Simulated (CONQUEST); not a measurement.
## SrC2 under changes of volume

One of the cells (19.089 Å³/atom); the others are scaled copies at fixed shape and fractional positions:

```xyz
6
Lattice="4.1143 0.0000 0.0000 0.0000 4.1143 0.0000 0.0000 0.0000 6.7660" Properties=species:S:1:pos:R:3 pbc="T T T"
Sr    0.0000    0.0000    0.0000
Sr    2.0572    2.0572    3.3830
C     0.0000    0.0000    3.9784
C     2.0572    2.0572    0.5954
C     0.0000    0.0000    2.7876
C     2.0572    2.0572    6.1706
```

```yaml
Program: CONQUEST 1.3
Functional: PBEsol
Potentials_or_basis: PseudoDojo NC PBEsol, DZP, grid of 40 × 40 × 64 points
k_mesh: 7 × 7 × 4
Occupations: fermi-dirac, width 0.05 eV
Spin: no spin polarisation
```

```csv
volume (Å³/atom),energy over the lowest point (meV/atom),pressure (GPa),gap on the mesh (eV),largest force (eV/Å)
17.943,127.67,15.8,1.72,12.905
18.325,93.35,13.1,1.76,11.791
18.707,64.80,10.9,1.80,10.726
19.089,41.53,8.6,1.83,9.725
19.470,?,?,?,?
19.852,9.54,4.8,1.89,7.916
20.234,0.00,3.2,1.92,7.076
```

Question: What does the run at 19.470 Å³/atom give?

Answer: Energy over the lowest point 23.28 meV/atom; pressure 6.7 GPa; gap on the mesh 1.86 eV; largest force 8.797 eV/Å.

Worked out: A Birch-Murnaghan fit of order 3 (a polynomial in V^(-2/3)) to the other rows has no minimum within the range. It gives 23.28 meV/atom at 19.470 Å³/atom, against the run's 23.28, and -dE/dV = 6.7 GPa, against 6.7. A straight line through the other rows of the gap, of slope 1.64 eV per unit of ln V, gives 1.86 eV, against the run's 1.86.

Energies are extrapolated to zero smearing.

Caveats: an odd mesh through Γ misses points on the zone boundary, where band edges often lie; the basis of atomic orbitals isn't converged, which shifts pressures, moduli and gaps; forces of over 1 eV/Å show positions far from the minimum, so gaps and moduli don't describe the material at rest. Spin-orbit coupling on Sr is left out.

Cost: 7 timed runs behind this (PBEsol equation of state) took 3.1 to 3.5 min of wall time each (median 3.3 min), on one thread of AMD EPYC 7R43 (Zen 3). Launch command: `OMP_NUM_THREADS=1 Conquest`. The hosts were shared, so the times are rough.
